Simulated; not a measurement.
**P2W: projected density of states with PBEsol+U**

P2W:

```
W P
1.0
     1.58245   -5.57995    0.00000
     1.58245    5.57995    0.00000
     0.00000    0.00000    4.97320
W P
2 4
Direct
  0.09314 0.90686 0.50000
  0.90686 0.09314 0.00000
  0.29800 0.70200 0.30030
  0.70200 0.29800 0.80030
  0.42990 0.57010 0.61670
  0.57010 0.42990 0.11670
```

```
Program             : unnamed code
Task                : projected density of states
Functional          : PBEsol
Potentials or basis : built-in PAW
Cutoff              : 420 eV (not typed: the program's choice for these potentials)
k mesh              : 9 × 9 × 6
Occupations         : fermi-dirac, width 0.05 eV
Spin                : no spin polarisation
Hubbard terms       : W d U = 5 eV
Hubbard projectors  : ortho-atomic (the default)
Double counting     : fll (the default)
```

```yaml
Pressure: -1.4 GPa
Largest_force: 0.441 eV/Å
Band_gap_on_the_k_mesh: none (metal or under the smearing width)
Density_of_states_at_the_Fermi_level: 0.33 states/eV per cell
```

Forces on the atoms (eV/Å):
```
W    0.000 -0.099 -0.232
W    0.000  0.099 -0.232
P    0.000  0.040 -0.104
P    0.000 -0.040 -0.104
P    0.000 -0.286  0.336
P    0.000  0.286  0.336
```

Stress tensor (GPa, compression positive):
```
-1.71  0.00  0.00
 0.00 -1.57  0.00
 0.00  0.00 -1.04
```

Levels at points of the mesh, in eV from the Fermi level:
| k point | band 21 | band 22 | band 23 | band 24 | band 25 | band 26 | band 27 | band 28 |
| --- | --- | --- | --- | --- | --- | --- | --- | --- |
| (0.00, 0.00, 0.00) | -1.87 | -1.23 | -1.18 | -0.68 | 0.58 | 1.28 | 1.56 | 2.42 |
| (0.00, 0.00, -0.50) | -0.91 | -0.91 | 0.04 | 0.04 | 1.16 | 1.16 | 2.27 | 2.27 |

States per cell in windows of 1 eV (zero at the Fermi level; states under -8 eV left out):
```
from (eV)  total  P 3p  W 5d  P 3s  W 6s  W 5p
     -8.0   0.42  0.28  0.06  0.03  0.03  0.00
     -7.0   2.77  1.83  0.59  0.17  0.12  0.02
     -6.0   2.78  1.66  0.74  0.21  0.11  0.02
     -5.0   2.65  1.53  0.82  0.15  0.09  0.02
     -4.0   4.63  2.46  1.80  0.17  0.08  0.03
     -3.0   4.88  2.44  2.16  0.10  0.05  0.03
     -2.0   3.78  1.36  2.09  0.09  0.04  0.02
     -1.0   2.09  0.49  1.44  0.05  0.02  0.00
      0.0   0.50  0.18  0.26  0.03  0.00  0.00
      1.0   2.68  0.93  1.24  0.25  0.06  0.00
      2.0   3.71  1.14  1.78  0.36  0.09  0.00
      3.0   4.68  1.21  2.31  0.49  0.20  0.00
      4.0   3.78  1.55  1.12  0.27  0.24  0.00
      5.0   3.79  1.66  0.85  0.18  0.27  0.00
      6.0   3.14  1.04  0.49  0.12  0.29  0.00
      7.0   2.95  0.62  0.25  0.10  0.26  0.00
```

Eigenvalues of the final occupation matrices:
```
  site  spin  trace               eigenvalues
site 1     1   2.66  0.41 0.45 0.52 0.55 0.73
site 2     1   2.66  0.41 0.45 0.52 0.55 0.73
```

Run time: 69 s on 2 threads of Arm Neoverse V2, on a shared host, peak memory 1.1 GiB.

Caveat: U without spin polarisation on a metal has little footing; the PAW data sets come from PBE, with cores solved anew for the run's functional, which leaves a small shift of forces and pressure; the U is typed as a test and isn't derived for this compound; the density of states is complete only up to the lowest level of the last band computed. The run has no spin-orbit coupling, so splittings on W are missing.
